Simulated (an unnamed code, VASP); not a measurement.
## SnO2 (Cassiterite): VASP and the unnamed code over several settings

```xyz
6
Lattice="4.7380 0.0000 0.0000 0.0000 4.7380 0.0000 0.0000 0.0000 3.1865" Properties=species:S:1:pos:R:3 pbc="T T T"
Sn    2.3690    2.3690    1.5933
Sn    0.0000    0.0000    0.0000
O     3.8240    0.9140    1.5933
O     3.2830    3.2830    0.0000
O     0.9140    3.8240    1.5933
O     1.4550    1.4550    0.0000
```

Single points on this cell with VASP 6.6.1 and the unnamed code. Each row is one pair of runs. Alike in all rows: spin: off; k mesh: 6 × 6 × 8.

```csv
level,smearing,"VASP's potentials, cutoff","unnamed code's potentials, cutoff","gap on the k mesh at the Fermi level (eV), VASP","gap on the k mesh at the Fermi level (eV), the unnamed code","least direct gap on the mesh (eV), VASP","least direct gap on the mesh (eV), the unnamed code","pressure (GPa), VASP","pressure (GPa), the unnamed code"
PBE,"fermi-dirac, width 0.05 eV","VASP PAW PBE potentials, release 64 (Sn_d, O), 520 eV","unnamed-code PAW, 420 eV",1.27,1.28,1.27,1.28,11.8,11.1
PBE,"fermi-dirac, width 0.05 eV","VASP PAW PBE potentials, release 64 (Sn_d, O), 520 eV","unnamed-code PAW polarizable, 420 eV",1.27,1.28,1.27,1.28,11.8,11.1
PBE,"fermi-dirac, width 0.05 eV","VASP PAW PBE potentials, release 64 (Sn_d, O), 520 eV","unnamed-code PAW earlier set, 900 eV",1.27,1.29,1.27,1.29,11.8,11.0
PBE,"fermi-dirac, width 0.05 eV","VASP PAW PBE potentials, release 64 (Sn_d, O), 520 eV","unnamed-code NC, 1240 eV",1.27,1.28,1.27,1.28,11.8,11.2
PBE,"fermi-dirac, width 0.05 eV","VASP PAW PBE potentials, release 64 (Sn_d, O), 520 eV","PseudoDojo stringent (PBE files), 1388 eV",1.27,1.28,1.27,1.28,11.8,11.1
LDA,"gaussian, width 0.1 eV","VASP PAW LDA potentials, release 64 (Sn_d_GW, O_GW), 550 eV","unnamed-code PAW, 420 eV",1.17,1.13,1.17,1.13,-0.7,-0.7
PBE,"gaussian, width 0.05 eV","VASP PAW PBE potentials, release 64 (Sn_d_GW, O_GW), 550 eV","unnamed-code PAW, 420 eV",?,1.28,?,1.28,?,11.1
PBE,"gaussian, width 0.012 eV","VASP PAW PBE potentials, release 64 (Sn_d, O), 520 eV","unnamed-code PAW, 420 eV",1.27,1.28,1.27,1.28,11.8,11.1
```

**Question.** Fill in what VASP gave in row 7.

**Answer.** gap on the k mesh at the Fermi level (eV): 1.27; least direct gap on the mesh (eV): 1.27; pressure (GPa): 10.7.

Caveats: spin-orbit coupling is left out, which moves the levels of the heavy elements (some rows); the pressure holds a Pulay correction of +0.8 GPa for the finite cutoff (unnamed code); the pressure holds a Pulay correction of +1.1 GPa for the finite cutoff (unnamed code); the PAW data sets come from PBE, with cores solved anew for the run's functional, which leaves a small shift of forces and pressure (unnamed code).

Wall times: PBE single point in the unnamed code (7 runs), 3.5 to 24 s each on 2 threads; LDA single point in the unnamed code, 8.6 s on 2 threads. They ran on various AMD EPYC, Arm Neoverse and Intel Xeon processors. The times give a sense of scale, and aren't a controlled comparison. The hosts were shared with other jobs. The unnamed code was a development build.
